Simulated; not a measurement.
NaI, DFT, r2SCAN, PAW with the program's default frozen-core files, scalar-relativistic, run on 1 thread of Intel(R) Xeon(R) Platinum 8488C (Sapphire Rapids) on a shared host.

The cell is COD entry 9008681, as deposited and not checked against the literature; nothing was relaxed.

Command: `dft run input.yaml --threads 1 --pin off --max-ram 2048MiB --backend cpu --events-out ev --progress --plain --runs-dir out`

```yaml
crystal:
  lattice:
    - [0.0, 3.2364, 3.2364]
    - [3.2364, 0.0, 3.2364]
    - [3.2364, 3.2364, 0.0]
  atoms:
    - { symbol: Na, position: [0.0, 0.0, 0.0] }
    - { symbol: I, position: [0.5, 0.5, 0.5] }
kpoints:
  mp_grid: { grid: [8, 8, 8] }
  band_path:
    path:
      - [0.0, 0.0, 0.0]
      - [0.5, 0.0, 0.5]
      - [0.625, 0.25, 0.625]
      - [0.375, 0.375, 0.75]
      - [0.0, 0.0, 0.0]
      - [0.5, 0.5, 0.5]
      - [0.5, 0.25, 0.75]
      - [0.5, 0.0, 0.5]
    npoints: 5
scf:
  occupations: { method: fermi_dirac, width: 0.02 }
hamiltonian:
  xc: r2scan
  pseudopotentials: { kind: paw }
output:
  forces: true
  stress: true
  eigenvalues: true
  efg: { contact_densities: true }
  write_density: true
  write_potential: true
  elf: true
  volumetric_format: npy
```

Problem. How large is the problem that the program sets up?

Solution. 29 irreducible k-points, 1759 plane waves at Γ, 17 bands.

Problem. Estimate the wall time and the peak memory.

Solution. 5.6 s of wall time for 6 SCF iterations, with a peak of 0.63 GiB. Times on shared machines scatter by tens of per cent.

Problem. And the same cell and mesh by all-electron LAPW, asked for forces, stress, eigenvalues and the same band path, on the same hardware?

Solution. 4.1 s, peak memory 0.34 GiB.
